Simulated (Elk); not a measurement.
Deep levels in ZrCu

```xyz
2
Lattice="3.2527 0.0000 0.0000 0.0000 3.2527 0.0000 0.0000 0.0000 3.2527" Properties=species:S:1:pos:R:3 pbc="T T T"
Zr    1.6263    1.6263    1.6263
Cu    0.0000    0.0000    0.0000
```

Atom numbers follow the list: Zr1, Cu2.

Conventional cell: a = 3.253 Å, b = 3.253 Å, c = 3.253 Å, α = 90.00°, β = 90.00°, γ = 90.00°. Around Zr (atom 1) lie 8 Cu at 2.82 Å. Cu (atom 2) has 8 Zr at 2.82 Å as nearest neighbours.

The cell is the one relaxed in the Materials Project (mp-2210), not relaxed further here; entries there can be hypothetical.

Spin polarisation is left out, and whether a magnetic state lies lower isn't shown here.

The calculation used DFT, PBE, all-electron APW+lo, Dirac cores, scalar-relativistic bands in Elk 11.2.3 with local patches.

Settings: a Γ-centred 9×9×9 k mesh, Fermi–Dirac smearing of 0.0816 eV, R·Kmax = 8 on the mean sphere radius, lmax = 10, no spin polarisation; no run of a second program bears this one out, and levels, gaps and moments can depend on Elk's basis and start.

Levels are Kohn–Sham eigenvalues in eV below the Fermi level. Cores are solved by the Dirac equation on point nuclei, without Breit or QED terms; the bands are scalar-relativistic. These are initial-state values: measured binding energies are usually larger (except deep s levels of the heaviest atoms), while splittings and shifts carry over better.

Cu2 (sphere radius 2.35 bohr, 28.19 e inside): 1s 8847.3, 2s 1060.88, 2p1/2 929.12, 2p3/2 908.63, 3s 112.96

(1) List the core levels of Zr1.

(2) What are the spin–orbit splittings of the core shells of Zr1?

Shifts from these values (positive: deeper below the Fermi level) under changes of the run:

```
               change  Zr1 1s (eV)  Zr1 3d5/2 (eV)  Cu2 1s (eV)  Cu2 3s (eV)
volume scaled by 1.05        +0.19           +0.18        -0.10        -0.12
       functional LDA       -26.13           +0.09            ?            ?
```

(3) Give the missing entry: row "functional LDA", column "Cu2 3s (eV)".

(4) Fill in "Cu2 1s (eV)" for the row "functional LDA".

Answers

(1) 1s 17811.7, 2s 2462.6, 2p1/2 2253.7, 2p3/2 2167.9, 3s 398.80, 3p1/2 321.05, 3p3/2 307.38, 3d3/2 170.35, 3d5/2 167.85.

(2) 2p 85.8 eV, 3p 13.7 eV, 3d 2.5 eV.

(3) -0.82.

(4) -18.03.

Timing: 3 timed runs behind this (inputs of 2 atoms) took 20 to 63 s of wall time each, on one thread of Arm Neoverse N1 or Arm Neoverse V2. Launch command: `OMP_NUM_THREADS=1 elk`. The hosts were shared, so the times are rough.
